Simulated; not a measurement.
Write the native input for the program that does the following.

- Task: relaxation of cell and atoms
- Functional: PBE
- Potentials or basis: all-electron LAPW, scalar-relativistic
- Basis error allowed: 0.002 eV/atom
- k mesh: 7 × 7 × 7
- Occupations: fermi-dirac, width 0.05 eV
- Spin: no spin polarisation

Crystal: AlBW.

```
W Al B
1.0
     1.60298   -6.95870    0.00000
     1.60298    6.95870    0.00000
     0.00000    0.00000    3.10445
W Al B
2 2 2
Direct
  0.90958 0.09042 0.25000
  0.09042 0.90958 0.75000
  0.30014 0.69986 0.75000
  0.69986 0.30014 0.25000
  0.46548 0.53452 0.75000
  0.53452 0.46548 0.25000
```

The cell comes from a database or a generator and needn't be the stable form of this composition.

These files were run (other wordings do the same):

input.yaml

```yaml
crystal:
  lattice:
    - [1.60298037, -6.95869978, 0.0]
    - [1.60298037, 6.95869978, 0.0]
    - [0.0, 0.0, 3.10444525]
  atoms:
    - { symbol: W, position: [0.90958175, 0.09041825, 0.25] }
    - { symbol: W, position: [0.09041825, 0.90958175, 0.75] }
    - { symbol: Al, position: [0.30013847, 0.69986153, 0.75] }
    - { symbol: Al, position: [0.69986153, 0.30013847, 0.25] }
    - { symbol: B, position: [0.46548471, 0.53451529, 0.75] }
    - { symbol: B, position: [0.53451529, 0.46548471, 0.25] }
kpoints:
  mp_grid: { grid: [7, 7, 7] }
scf:
  occupations: { method: fermi_dirac, width: 0.05 }
hamiltonian:
  xc: pbe
  pseudopotentials: { kind: all_electron, lapw: { basis_error: 0.002 } }
output:
  forces: true
  stress: true
relax:
  f_tol: 0.02
  max_steps: 60
  cell: {}
```

Potentials or basis: all-electron LAPW, scalar-relativistic.

The run is started by

```console
$ dft run input.yaml --threads 4 --pin off --max-ram 12288MiB --backend cpu --events-out ev --progress --plain --runs-dir out
```

It gave:

The relaxed volume is 11.72 Å³/atom and the relaxed cell is a = 7.194 Å, b = 7.194 Å, c = 3.113 Å, α = 90.00°, β = 90.00°, γ = 154.13°. The space group after relaxing (to 0.05 Å) is Cmcm (No. 63), the energy gained by relaxing is 2.2 meV/atom and the ionic steps are 6. The pressure after relaxing is 0.0 GPa. The largest force after relaxing is 0.004 eV/Å.

Caveat: the k mesh is thin for a metal, which can move the energy by tens of meV per atom.

It took 2.8 min on 4 threads of Intel(R) Xeon(R) Processor @ 2.50GHz (Skylake/Cascade Lake), on a shared host, peak memory 0.94 GiB.
